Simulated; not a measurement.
Bulk crystal (TiMo) after relaxation:

```cif
data_structure
_symmetry_space_group_name_H-M 'Cmmm'
_symmetry_Int_Tables_number 65
_cell_length_a 3.1841
_cell_length_b 4.6631
_cell_length_c 4.2990
_cell_angle_alpha 90.000
_cell_angle_beta 90.000
_cell_angle_gamma 90.000
_cell_volume 63.83
loop_
_atom_site_label
_atom_site_type_symbol
_atom_site_symmetry_multiplicity
_atom_site_Wyckoff_symbol
_atom_site_fract_x
_atom_site_fract_y
_atom_site_fract_z
_atom_site_occupancy
Ti1 Ti 2 c 0.50000 0.00000 0.50000 1
Mo1 Mo 2 a 0.00000 0.00000 0.00000 1
```

Miller indices refer to the conventional cell of Cmmm (No. 65), a = 3.184 Å, b = 4.663 Å, c = 4.299 Å, α = 90.00°, β = 90.00°, γ = 90.00°.

The (010) slab of 5 planes, 9.3 Å thick with 15 Å of vacuum as cut; outer planes TiMo (top) and TiMo (bottom).

These are results of DFT PBE, scalar-relativistic, plane waves, PAW, not measurements. Cutoff 420 eV; k points 11×8×1 on the computed 10-atom cell (Γ-centred); Gaussian smearing, width 0.10 eV; no spin polarisation. The cell repeats along c with a dipole correction in the vacuum.

With the atoms at the bulk's places:

```yaml
Surface_energy_mean_of_both_faces: 2.29 J/m²
Work_function: 4.56 eV
```

Q: What changes when all atoms relax within this surface cell and its symmetry?

A: The energy falls by 0.126 J/m² a face, and the largest move is 0.20 Å.

```
Surface energy (mean of both faces) : 2.16 J/m²
Work function                       : 4.56 eV
```

```csv
plane (bottom to top),atoms,"spacing to next, bulk (Å)",relaxed (Å),change (%),rumpling (Å)
1,TiMo,2.332,2.239,-4.0,0.198
2,TiMo,2.332,2.323,-0.4,0.095
3,TiMo,2.332,2.323,-0.4,0.000
4,TiMo,2.332,2.239,-4.0,0.095
5,TiMo,,,,0.198
```

Wall-clock times, where recorded: PBE single point (2 runs, 2 to 10 atoms), 10 to 82 s each on one thread (processor not recorded); PBE cell relaxation (2 atoms), 69 s on one thread of Arm Neoverse V2; PBE relaxation (10 atoms), 8.7 min on one thread (processor not recorded). Launch command of the longest: `dft run input.yaml --threads 1 --pin off --max-ram 3072MiB --backend cpu --events-out ev --progress --plain --runs-dir out`. Each time covers all that its run computed. Some hosts were shared, so the times are rough. The program was a development build.
